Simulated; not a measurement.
Here are 2 structures of MgCdTe2, each relaxed with r2SCAN (a plane-wave code). Spin-unpolarised throughout; all numbers are computed.

- database P-4m2 (4 atoms): space group P-4m2 (No. 115), tetragonal; conventional cell a = 4.613 Å, c = 6.486 Å, 34.50 Å³ an atom. Around Mg lie 4 Te at 2.80 Å; around Cd lie 4 Te at 2.84 Å; around Te lie 2 Mg at 2.80 Å and 2 Cd at 2.84 Å.
- database R3m (4 atoms): space group R3m (No. 160), trigonal; a = 4.610 Å, c = 22.501 Å in the conventional setting, 34.51 Å³ an atom. Around Mg lie 4 Te at 2.80 Å; around Cd lie 4 Te at 2.84 Å; around Te lie 3 Mg at 2.80 Å and 1 Cd at 2.84 Å; around Te lie 1 Mg at 2.80 Å and 3 Cd at 2.84 Å.

(1) Which is lowest in energy with r2SCAN, and by how much?

(2) Does the order change among the functionals that relaxed these cells?

(3) What gaps does HSE06 give on these cells?

(4) What gaps does PBE give on these cells?

## Answers

(1) With r2SCAN the two lowest, database R3m (4 atoms) and database P-4m2 (4 atoms), differ by 0 meV an atom, less than the 3 meV that these k meshes can be trusted to. Other structures, not computed here, could lie lower.

(2) It can't be told. With PBEsol, PBE the lowest cells aren't resolved. PBEsol: database P-4m2 (4 atoms) 1, database R3m (4 atoms) 0 meV an atom. PBE: database P-4m2 (4 atoms) 0, database R3m (4 atoms) 0 meV an atom.

(3) database P-4m2 (4 atoms): 2.31 d (Γ); database R3m (4 atoms): 2.17 d (Γ) (eV; d direct, i indirect).

(4) database P-4m2 (4 atoms): 1.46 d (Γ); database R3m (4 atoms): 1.31 d (Γ) (eV; d direct, i indirect).

No spin-orbit coupling is included; it can move band edges with weight on the heavy atoms by tenths of an eV.

The meshes of the hybrids are coarse, so their gaps aren't converged to the digits shown.

Timing: 16 timed runs behind this (inputs of 4 atoms) took 7.5 s to 1.7 min of wall time each (median 30 s), on 2 threads of Intel Xeon 6975P-C (Granite Rapids) or Intel Xeon Platinum 8259CL (Skylake/Cascade Lake). For example: PBE band structure (2 runs), 7.5 s each; PBEsol relaxation (2 runs), 14 to 17 s each; PBE relaxation (2 runs), 16 to 36 s each; HSE06 single point (2 runs), 90 s to 1.7 min each. The times give a sense of scale, and aren't a controlled comparison. The hosts were shared, and the program was a development build.
